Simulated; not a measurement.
# BaMg2As2 under changes of volume

One of the cells (27.168 Å³/atom); the others are scaled copies at fixed shape and fractional positions:

```xyz
5
Lattice="4.4930 0.0000 0.0000 -2.2465 3.8910 0.0000 0.0000 0.0000 7.7701" Properties=species:S:1:pos:R:3 pbc="T T T"
Ba    0.0000    0.0000    0.0000
As    0.0000    2.5940    2.1386
As    2.2465    1.2970    5.6315
Mg    0.0000    2.5940    4.8387
Mg    2.2465    1.2970    2.9314
```

The cell comes from a database or a generator and needn't be the stable form of this composition.

- Program: an electronic-structure code
- Functional: PBE
- Potentials or basis: built-in PAW
- Cutoff: 420 eV (not typed: the program's choice for these potentials)
- k mesh: 7 × 7 × 4
- Occupations: fermi-dirac, width 0.05 eV
- Spin: no spin polarisation

```tsv
volume (Å³/atom)	energy over the lowest point (meV/atom)	pressure (GPa)	gap on the mesh (eV)	largest force (eV/Å)
25.538	20.98	3.8	1.09	0.323
26.081	?	?	?	?
26.624	3.26	1.5	1.13	0.226
27.168	0.01	0.5	1.15	0.182
27.711	0.00	-0.4	1.16	0.141
28.255	2.92	-1.3	1.18	0.102
28.798	8.49	-2.0	1.18	0.065
```

Q: What does the run at 26.081 Å³/atom give?

A: Energy over the lowest point 10.12 meV/atom; pressure 2.6 GPa; gap on the mesh 1.11 eV; largest force 0.273 eV/Å.

Worked out: A Birch-Murnaghan fit of order 3 (a polynomial in V^(-2/3)) to the other rows has its minimum at 27.44 Å³/atom with B0 = V·E''(V) = 46 GPa and B' = 4.2 at fixed shape and positions, which overstates the stiffness. It gives 10.12 meV/atom at 26.081 Å³/atom, against the run's 10.12, and -dE/dV = 2.6 GPa, against 2.6. A parabola through the other rows of the gap, of slope 1.03 eV per unit of ln V there, gives 1.11 eV, against the run's 1.11.

Energies are extrapolated to zero smearing.

Caveats: odd divisions of the mesh miss points on the zone boundary, where band edges often lie, so the gap on the mesh can be too wide; spin-orbit coupling is left out, which moves the levels of the heavy elements.

A mesh can miss the band edges.

Timing: 7 timed runs behind this (PBE single point; inputs of 5 atoms) took 3.4 to 5.1 s of wall time each (median 4.7 s), on 2 threads of Arm Neoverse V2. Launch command: `dft run input.yaml --threads 2 --pin off --max-ram 5120MiB --backend cpu --events-out ev --progress --plain --runs-dir out`. The hosts were shared, so the times are rough. The program was a development build.
